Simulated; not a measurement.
# NiSe: the cost of one run

Computed with an electronic-structure code (DFT PBEsol+U (U_eff = 1 eV on Ni d), plane waves, PAW, unless a step's input says otherwise).

## 1. The structure to begin with

It takes space group P6_3/mmc (No. 194, hexagonal). The conventional cell has a = 3.661 Å, b = 3.661 Å, c = 5.356 Å, α = 90.00°, β = 90.00°, γ = 120.00°. Around Ni (site symmetry -3m) lie 6 Se at 2.50 Å and 2 Ni at 2.68 Å. Se (site symmetry -6m2) has 6 Ni at 2.50 Å as nearest neighbours.

As a file:

```
CELL_PARAMETERS angstrom
3.66130 0.00000 0.00000
-1.83065 3.17078 0.00000
0.00000 0.00000 5.35620
ATOMIC_POSITIONS crystal
Ni 0.00000 0.00000 0.00000
Ni 0.00000 0.00000 0.50000
Se 0.33333 0.66667 0.25000
Se 0.66667 0.33333 0.75000
```

Magnetic order typed: opposed in the cell.

An earlier series on this cell reached its lowest free state from «random orbitals: single harmonics, first filling», perhaps among other starts.

## 2. Random orbitals: single harmonics, second filling

File input.yaml:

```yaml
crystal:
  lattice:
    - [3.66130116, 0.0, 0.0]
    - [-1.83065058, 3.17077982, 0.0]
    - [0.0, 0.0, 5.35620095]
  atoms:
    - { symbol: Ni, position: [0.0, 0.0, 0.0], spin: 0.3 }
    - { symbol: Ni, position: [0.0, 0.0, 0.5], spin: -0.3 }
    - { symbol: Se, position: [0.3333333333, 0.6666666667, 0.25] }
    - { symbol: Se, position: [0.6666666667, 0.3333333333, 0.75] }
basis:
  ecutwfc: 420
  ecutrho_ratio: 4
kpoints:
  mp_grid: { grid: [6, 6, 4] }
hamiltonian:
  xc: pbesol
  hubbard:
    sites:
      - { site: 0, l: d, u_eff: 1.0, starting_ns: [{ spin: up, occupation_matrix: s0up }, { spin: down, occupation_matrix: s0down }] }
      - { site: 1, l: d, u_eff: 1.0, starting_ns: [{ spin: up, occupation_matrix: s1up }, { spin: down, occupation_matrix: s1down }] }
    occupation_matrices:
      s0up:
        matrix:
          - [0.97, 0.0, 0.0, 0.0, 0.0]
          - [0.0, 0.97, 0.0, 0.0, 0.0]
          - [0.0, 0.0, 0.97, 0.0, 0.0]
          - [0.0, 0.0, 0.0, 0.02, 0.0]
          - [0.0, 0.0, 0.0, 0.0, 0.97]
      s0down:
        matrix:
          - [0.02, 0.0, 0.0, 0.0, 0.0]
          - [0.0, 0.97, 0.0, 0.0, 0.0]
          - [0.0, 0.0, 0.97, 0.0, 0.0]
          - [0.0, 0.0, 0.0, 0.97, 0.0]
          - [0.0, 0.0, 0.0, 0.0, 0.97]
      s1up:
        matrix:
          - [0.02, 0.0, 0.0, 0.0, 0.0]
          - [0.0, 0.97, 0.0, 0.0, 0.0]
          - [0.0, 0.0, 0.97, 0.0, 0.0]
          - [0.0, 0.0, 0.0, 0.97, 0.0]
          - [0.0, 0.0, 0.0, 0.0, 0.97]
      s1down:
        matrix:
          - [0.97, 0.0, 0.0, 0.0, 0.0]
          - [0.0, 0.97, 0.0, 0.0, 0.0]
          - [0.0, 0.0, 0.97, 0.0, 0.0]
          - [0.0, 0.0, 0.0, 0.02, 0.0]
          - [0.0, 0.0, 0.0, 0.0, 0.97]
    ns_hold: { iters: 12 }
scf:
  occupations: { method: gaussian, width: 0.05 }
  lower_state_search: "off"
  max_iter: 150
output:
  forces: true
  stress: true
  eigenvalues: true
  populations: true
  hubbard: { sites: [{ site: 0, l: d }, { site: 1, l: d }] }
magnetization:
  spin_polarized: true
```

The typed matrices put 0.97 on the chosen orbitals and 0.02 on the others, and are held for 12 cycles.

Command:

```bash
$ dft run input.yaml --threads 2 --pin off --max-ram 3072MiB --backend cpu --events-out ev --progress --plain --runs-dir out
```

**Question.** How long does this run take on 2 threads of Arm Neoverse V2, shared host, and how much memory does it need?

About 16 s, with a peak of 0.55 GiB.
